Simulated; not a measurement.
Density of states of CuPd (Pm-3m, a = 2.980 Å, b = 2.980 Å, c = 2.980 Å, α = 90.00°, β = 90.00°, γ = 90.00°), in states per eV and primitive cell, averaged over bins of 0.4 eV. Theory: DFT r2SCAN, scalar-relativistic, plane waves, PAW.

Cutoff 500 eV; k points 14×14×14 on the computed 2-atom cell (Γ-centred); Gaussian smearing, width 0.10 eV; no spin polarisation.

The cell is relaxed at this level. The states (both spins) are summed by tetrahedra on a 21×21×21 mesh at the self-consistent density. Energies are bin centres; the table starts no lower than −8 eV and ends at 6 eV, or lower where the solved bands end.

It is a metal at this level.

```tsv
E − E_F (eV)	total	Pd 4d	Cu 3d	Cu 4s
-7.75	0.05	0.00	0.00	0.04
-7.35	0.11	0.00	0.00	0.10
-6.95	0.15	0.00	0.00	0.14
-6.55	0.20	0.01	0.00	0.17
-6.15	0.25	0.02	0.01	0.21
-5.75	0.33	0.04	0.01	0.25
-5.35	0.67	0.24	0.06	0.33
-4.95	1.62	0.86	0.21	0.49
-4.55	1.95	1.23	0.35	0.31
-4.15	2.98	1.81	0.99	0.07
-3.75	3.62	2.34	1.16	0.04
-3.35	4.45	2.59	1.79	0.01
-2.95	3.93	1.93	1.90	0.04
-2.55	5.44	2.04	3.09	0.18
-2.15	2.65	0.75	1.66	0.13
-1.75	3.01	0.90	1.98	0.06
-1.35	8.32	2.62	5.60	0.04
-0.95	5.65	2.41	3.08	0.10
-0.55	4.02	2.35	1.46	0.17
-0.15	3.20	1.82	1.16	0.15
0.25	0.46	0.14	0.12	0.13
0.65	0.38	0.10	0.07	0.12
1.05	0.31	0.07	0.05	0.09
1.45	0.57	0.11	0.04	0.08
1.85	0.59	0.09	0.03	0.07
2.25	0.56	0.07	0.03	0.07
2.65	0.53	0.06	0.02	0.06
3.05	0.50	0.04	0.02	0.05
3.45	0.48	0.03	0.01	0.04
3.85	0.45	0.03	0.01	0.04
4.25	0.42	0.02	0.01	0.03
4.65	0.39	0.02	0.01	0.02
5.05	0.36	0.01	0.01	0.02
5.45	0.32	0.01	0.00	0.02
```

The columns after the total are the Löwdin projections on the occupied valence shells of the potentials. The rest of the total lies in shells that are empty in the free atom, which aren't projected, and between the atoms.

Timing: 3 timed runs behind this needed 11 to 38 s of wall time each, on one thread (processor not recorded). For example: r2SCAN single point, 38 s. Launch command of the longest: `dft run input.yaml --threads 1 --pin off --max-ram 2560MiB --backend cpu --events-out ev --progress --plain --runs-dir out`. The program was a development build.
